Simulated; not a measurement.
# TiB2: a single-point run

The task is a single-point run on TiB2. The structure is shown as the input types it.

Program: an electronic-structure code. Level of theory: Kohn-Sham DFT, with the functional, basis and potentials that each input names (as first typed). These are calculated values, not measurements.

2 further runs of the same task are left out: 1 that didn't finish, 1 set aside as unsound or not needed.

## Step 1: Starting point

It takes space group Cmmm (No. 65, orthorhombic). The conventional cell has a = 3.026 Å, b = 5.241 Å, c = 3.229 Å, α = 90.00°, β = 90.00°, γ = 90.00°. Ti (site symmetry mmm) is surrounded by 12 B at 2.33 to 2.48 Å. B (site symmetry m2m) is surrounded by 1 B at 1.48 Å.

Coordinates:

```
Ti B
1.0
     3.02593    0.00000    0.00000
    -1.51296    2.62053    0.00000
     0.00000    0.00000    3.22877
Ti B
1 2
Direct
  0.00000 0.00000 0.00000
  0.28333 0.64167 0.50000
  0.71667 0.35833 0.50000
```

## Step 2: The run

input.yaml

```yaml
crystal:
  lattice:
    - [3.0259273119, 0.0, 0.0]
    - [-1.5129636559, 2.6205299221, 0.0]
    - [0.0, 0.0, 3.22876771]
  atoms:
    - { symbol: Ti, position: [0.0, 0.0, 0.0] }
    - { symbol: B, position: [0.2833333333, 0.6416666667, 0.5] }
    - { symbol: B, position: [0.7166666667, 0.3583333333, 0.5] }
kpoints:
  mp_grid: { grid: [10, 10, 9] }
scf:
  occupations: { method: fermi_dirac, width: 0.05 }
  max_iter: 50
hamiltonian:
  xc: pbe
  pseudopotentials: { kind: all_electron, lapw: { basis_error: 0.001 } }
  hubbard: { sites: [{ species: Ti, l: d, u_eff: 20.0 }] }
output:
  forces: true
  stress: true
  eigenvalues: true
  populations: true
```

Started as:

```
$ dft run input.yaml --threads 1 --pin off --max-ram 3072MiB --backend cpu --events-out ev --progress --plain --runs-dir out
```

**Question.** How will this run end, and is anything wrong with its input?

The program finished normally, with warnings (filled band counts differ across k points). It gives a pressure of 86 GPa and a largest force of 5.1 eV/Å, which is large; a structure far from rest gives such values too, whatever the setting.

In the input, hamiltonian.hubbard.sites is [{species: Ti, l: d, u_eff: 20.0}]. The U is far outside the few eV that correlated shells need; it reshapes the shell's occupations.

To check: delete hamiltonian.hubbard.sites.

Run times: of two timed runs behind this (inputs of 3 atoms), the shorter took 29 s of wall time and the longer 62 s, on one thread of Arm Neoverse V2. The hosts were shared with other jobs. The program was a development build.
